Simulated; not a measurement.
# BaAu₅ (P6/mmm) under several functionals

Plane-wave DFT with scalar-relativistic PAW potentials. The same structure was relaxed (cell and atoms, symmetry kept) in separate runs at each level. No spin polarisation.

Task: How do the levels PBE, PBE+D3(BJ), PBEsol compare?

Result:
| level | cutoff (eV) | k mesh | V (Å³/atom) | a (Å) | c (Å) | B0 (GPa) |
| --- | --- | --- | --- | --- | --- | --- |
| PBEsol | 420 | 9×9×8 | 21.380 | 5.703 | 4.554 | – |
| PBE+D3(BJ) | 420 | 9×9×8 | 21.779 | 5.722 | 4.608 | – |
| PBE | 420 | 9×9×8 | 22.790 | 5.854 | 4.608 | 77 |

The usual order of volumes, PBEsol < PBE, holds here (21.380, 22.790 Å³/atom). As a rule PBEsol, built on the gradient expansion of slowly varying densities, lies between LDA and PBE; PBE's stronger gradient term for exchange weakens bonds. Adding D3 to PBE changes the volume by -4.4 %; the term is attractive, so it pulls cells in. In metals the pairwise form ignores screening by the conduction electrons and often pulls in too far.

Spin–orbit coupling is left out, which can shift energies with elements as heavy as these.

Timing: 9 of the runs behind this (inputs of 6 atoms) took 73 s to 3.8 min of wall time each (median 2 min), on one thread of Intel Xeon Platinum 8375C (Ice Lake) or Intel Xeon Platinum 8488C (Sapphire Rapids). The hosts were shared, and the program was a development build.
